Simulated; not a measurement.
N:

```xyz
2
Lattice="2.5195 0.0000 0.0000 -1.2597 2.1819 0.0000 0.0000 0.0000 2.4460" Properties=species:S:1:pos:R:3 pbc="T T T"
N     0.0000    1.4546    1.8345
N     1.2597    0.7273    0.6115
```

The real solid is made of molecules; this cell is a model form.

Program: an electronic-structure code. Alike in all runs: no spin polarisation; cell as given; k mesh 12 × 12 × 11.

Question: Order these runs on this cell by their pressure, lowest first.
A. level BLYP+D4; potentials or basis built-in PAW; cutoff (eV) 420; smearing fixed
B. level PBE+D4; potentials or basis NC; cutoff (eV) 1240; smearing tetrahedron
C. level PBE; potentials or basis built-in PAW; cutoff (eV) 420; smearing fermi-dirac 0.05 eV
D. level LDA; potentials or basis JTH PAW LDA; cutoff (eV) 1350; smearing gaussian 0.01 eV; other keys scf.algorithm = density_mixing
E. level PBEsol; potentials or basis JTH PAW; cutoff (eV) 1320; smearing fermi-dirac 0.1 eV

Answer: D (-7.9 GPa), E (-1.2 GPa), B (7.3 GPa), C (10.2 GPa), A (34.9 GPa).

Caveats: pairwise dispersion overbinds metals, which lowers pressure and volume (some runs); the pressure on the cell as given is tens of GPa (some runs); the PAW data sets come from PBE, with cores solved anew for the run's functional, which leaves a small shift of forces and pressure (some runs); with tetrahedron occupations forces and stress needn't match the slope of the energy (some runs).

Time and hardware: 5 timed runs behind this (inputs of 2 atoms) took 1.4 to 13 s of wall time each (median 9 s), on one thread of Arm Neoverse V1 or Intel Xeon at 2.3 GHz. For example: PBE single point, 1.4 s. Launch command of the longest: `dft run input.yaml --threads 1 --pin off --max-ram 2560MiB --backend cpu --events-out ev --progress --plain --runs-dir out`. The hosts were shared with other jobs. The program was a development build.
